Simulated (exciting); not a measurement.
LuAl3: energy against volume and a worked fit

The structure is cubic, space group Pm-3m (No. 221). The conventional cell has a = 4.169 Å, b = 4.169 Å, c = 4.169 Å, α = 90.00°, β = 90.00°, γ = 90.00°. Lu (site symmetry m-3m) has 12 Al at 2.95 Å as nearest neighbours. Al (site symmetry 4/mmm) has 4 Lu at 2.95 Å and 8 Al at 2.95 Å as nearest neighbours.

The cell comes from a database or a generator and needn't be the stable form of this composition.

The cell was scaled at fixed shape and fractions and run with exciting, all-electron LAPW+lo, shipped species files, valence relativity iora*; PBEsol, k mesh 7 × 7 × 7 on the cell of 4 atoms, fermi-dirac occupations of 0.05 eV, no spin polarisation, no spin-orbit coupling. Energies are those that the program minimises, any entropy of the smearing included. For a metal such a mesh isn't converged to the digits shown.

| V (Å³/atom) | energy over the lowest row (meV/atom) |
| --- | --- |
| 17.0224 | 9.12 |
| 17.3846 | 2.15 |
| 17.7467 | 0.00 |
| 18.1089 | 1.27 |
| 18.4711 | 6.63 |
| 18.8333 | ? |
| 19.1955 | 26.48 |

Question: Fit the third-order Birch-Murnaghan form, give V0, B0 and B′, and predict the energy left open.

Answer: With y = (V0/V)^(2/3), E = E0 + (9 V0 B0/16) [(y - 1)³ B′ + (y - 1)² (6 - 4y)]. Least squares through the rows shown give V0 = 17.7795 Å³/atom, E0 = -0.19 meV, B0 = 85.94 GPa (1 eV/Å³ = 160.218 GPa) and B′ = 3.92, with a largest miss of 0.17 meV, so B0 and B′ are loose. At V = 18.8333 the form with these constants gives 15.05 meV; the run gave 15.16 meV an atom.
